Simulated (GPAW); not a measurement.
# CdO (Monteponite) (Fm-3m) in GPAW: further runs

One crystal, CdO (Monteponite), is run at these levels: PBE; tasks: eps q, RPA correlation energy.

Program: GPAW 26.7.0. These are calculated values, not measurements. Logs are shortened: lines on timing, memory, paths and dates and some standing lists are left out, and cuts for length are marked. The log counts tension as positive stress, the text compression.

## Step 1: The crystal as given

It takes space group Fm-3m (No. 225, cubic). Conventional cell: a = 4.699 Å, b = 4.699 Å, c = 4.699 Å, α = 90.00°, β = 90.00°, γ = 90.00°. Cd (site symmetry m-3m) is surrounded by 6 O at 2.35 Å. Around O (site symmetry m-3m) lie 6 Cd at 2.35 Å.

## Step 2: Eps q, PBE

The input, run.py:

```python
import numpy as np
from ase.dft.bandgap import bandgap
from ase.io import write
from ase.spacegroup import crystal
from gpaw import GPAW, PW, setup_paths
from gpaw.response.df import DielectricFunction

setup_paths.insert(0, '.')

# Cd 4a
# O 4b
atoms = crystal(['Cd', 'O'],
                basis=[[0.0, 0.0, 0.0],
                       [0.5, 0.0, 0.0]],
                spacegroup=225, setting=1,  # Fm-3m
                cellpar=[4.699, 4.699, 4.699, 90.0, 90.0, 90.0],
                primitive_cell=True)

calc = GPAW(mode=PW(550),
            xc='PBE',
            kpts={'size': (8, 8, 8), 'gamma': True},
            occupations={'name': 'fermi-dirac', 'width': 0.05},
            setups={'Cd': 'jth', 'O': 'jth'},
            nbands=-9,
            convergence={'density': 1e-06},
            maxiter=150,
            txt='gpaw.txt')
atoms.calc = calc
energy = atoms.get_potential_energy()
calc.write('gs.gpw')
write('result.traj', atoms)
print(f'Energy: {energy:.6f} eV')
print('Fermi level:', round(calc.get_fermi_level(), 4), 'eV')
print(f'Gap: {bandgap(calc)[0]:.4f} eV, direct: {bandgap(calc, direct=True)[0]:.4f} eV')

dense = calc.fixed_density(kpts={'size': (15, 15, 15), 'gamma': True},
                           nbands=35, convergence={'bands': 29},
                           update_fermi_level=True, txt='dense.txt')
dense.write('dense.gpw', mode='all')

df = DielectricFunction('dense.gpw', frequencies=np.array([0.0]), hilbert=False, eta=0.001,
                        ecut=80, nbands=29, txt='df.txt')
for q_c in [[0.0666666667, 0.0666666667, 0.0666666667], [0.1333333333, 0.1333333333, 0.1333333333], [0.2, 0.2, 0.2], [0.2666666667, 0.2666666667, 0.2666666667], [0.4666666667, 0.4666666667, 0.4666666667], [0.7333333333, 0.7333333333, 0.7333333333], [0.9333333333, 0.9333333333, 0.9333333333], [0.0666666667, 0.0666666667, 0.0], [0.1333333333, 0.1333333333, 0.0], [0.2, 0.2, 0.0], [0.2666666667, 0.2666666667, 0.0], [0.4666666667, 0.4666666667, 0.0], [0.7333333333, 0.7333333333, 0.0], [0.9333333333, 0.9333333333, 0.0]]:
    e0, e = df.get_dielectric_function(xc='RPA', q_c=q_c, filename=None)
    q = np.linalg.norm(2 * np.pi * np.array(q_c) @ atoms.cell.reciprocal())
    print(q_c, f'|q| = {q:.4f} 1/A: eps {e0[0].real:.4f} without, {e[0].real:.4f} with local fields')
```

Potentials or basis: JTH PAW 2.0, PBE, pw.

Started as:

```
> OMP_NUM_THREADS=1 python run.py
```

gpaw.txt:

```text
__  _  _
 | _ |_)|_||  |
 |__||  | ||/\| - 26.7.0

Input parameters:
  mode=PW(ecut=550.0),
  convergence={'density': 1e-06},
  kpts=MonkhorstPack(size=(8, 8, 8), gamma=True),
  maxiter=150,
  nbands=-9,
  occupations=Occupations(name='fermi-dirac', width=0.05),
  setups={'Cd': 'jth', 'O': 'jth'},
  xc=XC(name='PBE')

Diagonalizing LCAO Hamiltonian
Converting LCAO to pw mode

               O

       Cd

Atoms  # Å, Bohr magnetons
|   | symbol |        x |        y |        z |    initial magnetic moments |
|---|--------|----------|----------|----------|-----------------------------|
| 0 |     Cd | 0.000000 | 0.000000 | 0.000000 | ( 0.0000,  0.0000,  0.0000) |
| 1 |      O | 2.349500 | 2.349500 | 2.349500 | ( 0.0000,  0.0000,  0.0000) |

Unit cell  # Å
| periodic |        x |        y |        z |  lengths |    angles |
|----------|----------|----------|----------|----------|-----------|
|      yes | 0.000000 | 2.349500 | 2.349500 | 3.322695 | 60.000000 |
|      yes | 2.349500 | 0.000000 | 2.349500 | 3.322695 | 60.000000 |
|      yes | 2.349500 | 2.349500 | 0.000000 | 3.322695 | 60.000000 |

Number of symmetries: 48
Symmetry operations  # r_c * U_cc + t_c -> r_c
|    | kind |            matrix            |
|----|------|------------------------------|
|  0 |  σ   |  1, 0, 0,  1, 0,-1,  1,-1, 0 |
|  1 |  C2  |  1, 0, 0,  1,-1, 0,  1, 0,-1 |
|  2 |  E   |  1, 0, 0,  0, 1, 0,  0, 0, 1 |
|  3 |  σ   |  1, 0, 0,  0, 0, 1,  0, 1, 0 |
|  4 |  C4  |  1, 0,-1,  1, 0, 0,  1,-1, 0 |
|  5 |  S6  |  1, 0,-1,  1,-1, 0,  1, 0, 0 |
|  6 |  σ   |  1, 0,-1,  0, 1,-1,  0, 0,-1 |
|  7 |  C3  |  1, 0,-1,  0, 0,-1,  0, 1,-1 |
|  8 |  S6  |  1,-1, 0,  1, 0, 0,  1, 0,-1 |
|  9 |  C4  |  1,-1, 0,  1, 0,-1,  1, 0, 0 |
| 10 |  C3  |  1,-1, 0,  0,-1, 1,  0,-1, 0 |
| 11 |  σ   |  1,-1, 0,  0,-1, 0,  0,-1, 1 |
| 12 |  σ   |  0, 1, 0,  1, 0, 0,  0, 0, 1 |
| 13 |  C4  |  0, 1, 0,  0, 1,-1, -1, 1, 0 |
| 14 |  C3  |  0, 1, 0,  0, 0, 1,  1, 0, 0 |
| 15 |  S6  |  0, 1, 0, -1, 1, 0,  0, 1,-1 |
| 16 |  C2  |  0, 1,-1,  1, 0,-1,  0, 0,-1 |
| 17 |  σ   |  0, 1,-1,  0, 1, 0, -1, 1, 0 |
| 18 |  S4  |  0, 1,-1,  0, 0,-1,  1, 0,-1 |
| 19 |  C4  |  0, 1,-1, -1, 1, 0,  0, 1, 0 |
| 20 |  C3  |  0, 0, 1,  1, 0, 0,  0, 1, 0 |
| 21 |  σ   |  0, 0, 1,  0, 1, 0,  1, 0, 0 |
| 22 |  S6  |  0, 0, 1,  0,-1, 1, -1, 0, 1 |
| 23 |  C4  |  0, 0, 1, -1, 0, 1,  0,-1, 1 |
| 24 |  S4  |  0, 0,-1,  1, 0,-1,  0, 1,-1 |
| 25 |  C3  |  0, 0,-1,  0, 1,-1,  1, 0,-1 |
| 26 |  C2  |  0, 0,-1,  0,-1, 0, -1, 0, 0 |
| 27 |  S6  |  0, 0,-1, -1, 0, 0,  0,-1, 0 |
| 28 |  S4  |  0,-1, 1,  1,-1, 0,  0,-1, 0 |
| 29 |  C4  |  0,-1, 1,  0, 0, 1, -1, 0, 1 |
| 30 |  C2  |  0,-1, 1,  0,-1, 0,  1,-1, 0 |
| 31 |  σ   |  0,-1, 1, -1, 0, 1,  0, 0, 1 |
| 32 |  C3  |  0,-1, 0,  1,-1, 0,  0,-1, 1 |
| 33 |  S6  |  0,-1, 0,  0, 0,-1, -1, 0, 0 |
| 34 |  S4  |  0,-1, 0,  0,-1, 1,  1,-1, 0 |
| 35 |  C2  |  0,-1, 0, -1, 0, 0,  0, 0,-1 |
| 36 |  C2  | -1, 1, 0,  0, 1, 0,  0, 1,-1 |
| 37 |  S6  | -1, 1, 0,  0, 1,-1,  0, 1, 0 |
| 38 |  S4  | -1, 1, 0, -1, 0, 1, -1, 0, 0 |
| 39 |  C3  | -1, 1, 0, -1, 0, 0, -1, 0, 1 |
| 40 |  S6  | -1, 0, 1,  0, 0, 1,  0,-1, 1 |
| 41 |  C2  | -1, 0, 1,  0,-1, 1,  0, 0, 1 |
| 42 |  C3  | -1, 0, 1, -1, 1, 0, -1, 0, 0 |
| 43 |  S4  | -1, 0, 1, -1, 0, 0, -1, 1, 0 |
| 44 |  C2  | -1, 0, 0,  0, 0,-1,  0,-1, 0 |
| 45 |  i   | -1, 0, 0,  0,-1, 0,  0, 0,-1 |
| 46 |  σ   | -1, 0, 0, -1, 1, 0, -1, 0, 1 |
| 47 |  C2  | -1, 0, 0, -1, 0, 1, -1, 1, 0 |

BZ-sampling:
  Number of BZ points: 512
  Number of IBZ points: 29

  Monkhorst-Pack size: [8, 8, 8]
  Monkhorst-Pack shift: [0.0625, 0.0625, 0.0625]

K-points  # in reciprocal-cell coordinates
|     |                                coordinates |     weight |
|-----|--------------------------------------------|------------|
|   0 | (  0.00000000,   0.00000000,   0.00000000) | 0.00195312 |
|   1 | (  0.12500000,   0.12500000,   0.00000000) | 0.01171875 |
|   2 | (  0.12500000,   0.12500000,   0.12500000) | 0.01562500 |
|   3 | (  0.25000000,   0.12500000,   0.12500000) | 0.02343750 |
|   4 | (  0.25000000,   0.25000000,   0.00000000) | 0.01171875 |
|   5 | (  0.25000000,   0.25000000,   0.12500000) | 0.04687500 |
|   6 | (  0.25000000,   0.25000000,   0.25000000) | 0.01562500 |
|   7 | (  0.37500000,   0.25000000,  -0.37500000) | 0.04687500 |
|   8 | (  0.37500000,   0.25000000,   0.12500000) | 0.04687500 |
|   9 | (  0.37500000,   0.25000000,   0.25000000) | 0.04687500 |
| ... |                                            |            |
|  28 | (  0.50000000,   0.50000000,   0.50000000) | 0.00781250 |

Plane wave coefficients: 775
Cutoff: 550.0 eV

Spin-components: 1 (collinear spins)
Bands:           18
Projectors:      10
Spin-degeneracy: 2
Datatype:        complex128

Density:
  Valence electrons: 18.0
  Components: 1
  Grid points: [18 18 18]
  Charge: 0.0  # |e|

Potential:
  Grid points: [18 18 18]

species:
  Cd:
    name:    Cadmium
    Z:       48.0
    valence: 12
    core:    36
    charge:  0.0  # [|e|]
    compensation charges:
      type: bessel
      rc: 1.22  # [Å]
      lmax: 2
    cutoffs:
      filter: 1.32  # [Å]
      core: 2.68  # [Å]
    projectors
    | kind |    occ | energy [eV] | rcut [Å] |
    |------|--------|-------------|----------|
    |   5s |  2.000 |      -5.660 |    1.167 |
    |    s |        |      40.817 |    1.167 |
    |   5p |  0.000 |      -1.183 |    1.324 |
    |    p |        |      61.226 |    1.324 |
    |   4d | 10.000 |     -11.733 |    0.957 |
    |    d |        |      27.211 |    0.957 |

    Using partial waves for Cd as LCAO basis

  O:
    name:    Oxygen
    Z:       8.0
    valence: 6
    core:    2
    charge:  0.0  # [|e|]
    compensation charges:
      type: sinc
      rc: 0.64  # [Å]
      lmax: 2
    cutoffs:
      filter: 0.75  # [Å]
      core: 0.85  # [Å]
    projectors
    | kind |    occ | energy [eV] | rcut [Å] |
    |------|--------|-------------|----------|
    |   2s |  2.000 |     -23.962 |    0.749 |
    |    s |        |      27.211 |    0.749 |
    |   2p |  4.000 |      -9.031 |    0.749 |
    |    p |        |      27.211 |    0.749 |

    Using partial waves for O as LCAO basis

Reference energy: -154279.189390  # eV

eigensolver:
  PPCG
  Converge bands: occupied
  niter=2

density mixing:
  MSR1-Mixer
  Pratt-step length: 0.05
  Maximum mixing coefficient: 0.75
  Old densities: 10
  SVD Regularization: 0.005
  Good broyden scale: 1.0
  Trust region scale: 1.0
  Backstep threshold: 4.0
  History deletion threshold: 6.0
  Fourier metric: weight=20.0, sigma=0.015

occupation numbers:
  Fermi-Dirac:
    width: 0.0500  # eV

poisson solver:
  ecut: 4400.0  # eV

xc functional:
  name: PBE with 2 nearest neighbor stencil

convergence criteria:
- Maximum integral of absolute [dens]ity change: 1e-06 electrons / valence electron
- Maximum [total energy] change in last 3 cyles: 0.0005 eV / valence electron
- Maximum integral of absolute [eigenst]ate change: 4e-08 eV^2 / valence electron
maximum number of iterations: 150

SCF iterations
|iter     | |      energy | eigst |  dens |
|---------|-|-------------|-------|-------|
|iter:   1| |   -8.738036 | -0.69 |       |
|iter:   2| |   -8.211999 | -2.38 | -0.97 |
|iter:   3| |   -7.021430 | -1.60 | -1.03 |
|iter:   4| |   -7.004709 | -3.06 | -1.57 |
|iter:   5| |   -6.998022 | -3.49 | -1.81 |
|iter:   6| |   -6.998069c| -4.66 | -3.05 |
|iter:   7| |   -6.998089c| -5.26 | -3.37 |
|iter:   8| |   -6.998090c| -6.28 | -4.69 |
|iter:   9| |   -6.998090c| -7.61c| -5.28 |
|iter:  10| |   -6.998090c| -8.64c| -5.63 |
|iter:  11| |   -6.998090c| -9.46c| -6.79c|

Converged in 11 steps
Energy contributions relative to reference atoms: (reference = -154279.189390)

Energy contributions:
  Kinetic:          16.940520
  Coulomb:         -12.839296
  Zero:             -0.093733
  External:          0.000000
  Xc:              -11.005117
  Entropy:          -0.000927
  Spinorbit:         0.000000
  ----------------------------
  Free energy:      -6.998553
  Extrapolated:     -6.998090

dipole moment: (-18.596114, -18.596114, -18.596114)  # |e|*Ang

Fermi level: 5.273
Eigenvalues  # (at kpt = [0.000, 0.000, 0.000])
| band index |      eig [eV] | occ [0-2] |
|------------|---------------|-----------|
|          0 |       -12.261 |     2.000 |
|        ... |               |           |
|          2 |        -1.527 |     2.000 |
|          3 |        -1.527 |     2.000 |
|          4 |        -1.228 |     2.000 |
|          5 |        -1.228 |     2.000 |
|          6 |         3.745 |     2.000 |
|          7 |         3.745 |     2.000 |
[... 8 lines left out ...]
|         16 |        23.262 |     0.000 |
|         17 |        23.262 |     0.000 |

No gap
No difference between direct/indirect transitions
# Writing to gs.gpw (mode='')
```

Run time: 6.3 min. Hardware: 1 thread of Arm Neoverse V1, shared host; peak memory 0.31 GiB.

Results:

- Free energy: -6.9986 eV
- Band gap on the k mesh: none (metal or under the smearing width)

Caveat: the program truncates these outside data sets; response on these states lacks terms of the Hamiltonian; this crystal is a semiconductor, whose small gap the functional closes, so the metal is an error of the method.

[end of part 1 of 2]
